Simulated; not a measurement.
Crystal: TlBi2.

```xyz
3
Lattice="5.7087 0.0000 0.0000 -2.8543 4.9438 0.0000 0.0000 0.0000 3.3938" Properties=species:S:1:pos:R:3 pbc="T T T"
Bi    0.0000    3.2959    1.6969
Bi    2.8543    1.6479    1.6969
Tl    0.0000    0.0000    0.0000
```

The cell is a database's computed one.

- Program: an electronic-structure code
- Task: relaxation of cell and atoms
- Functional: PBEsol
- Potentials or basis: built-in PAW
- Cutoff: 420 eV (not typed: the program's choice for these potentials)
- k mesh: 6 × 6 × 8
- Occupations: fermi-dirac, width 0.05 eV
- Spin: no spin polarisation

At the start: volume 31.93 Å³/atom.

**Question.** How do energy, volume and symmetry change on relaxing?

**Answer.** It ends after 5 steps and the volume is 30.55 Å³/atom (-4.3 %); space group P6/mmm (No. 191, to 0.05 Å).

Step by step:
```tsv
step	energy change (eV)	largest force (eV/Å)	volume (Å³)
1	0.0000	0.0000	95.78
2	-0.0257	0.0000	91.07
3	-0.0263	0.0000	91.70
4	-0.0263	0.0000	91.65
5	-0.0255	0.0000	91.65
```

Final structure:
```
CELL_PARAMETERS angstrom
5.62466 0.00000 0.00000
-2.81233 4.87110 0.00000
0.00000 0.00000 3.34511
ATOMIC_POSITIONS crystal
Bi 0.33333 0.66667 0.50000
Bi 0.66667 0.33333 0.50000
Tl 0.00000 0.00000 0.00000
```

Caveat: the plane-wave basis is chosen anew once the cell has moved, so the energies of steps on either side of that aren't comparable; the PAW data sets come from PBE, with cores solved anew for the run's functional, which leaves a small shift of forces and pressure.

Timing: the PBEsol cell relaxation behind this (3 atoms in its input) took 9.6 s of wall time on 2 threads of Intel Xeon Platinum 8488C (Sapphire Rapids), with a peak memory of 0.5 GiB. The command was `dft run input.yaml --threads 2 --pin off --max-ram 5632MiB --backend cpu --events-out ev --progress --plain --runs-dir out`. The host was shared, so the time is rough. The program was a development build.
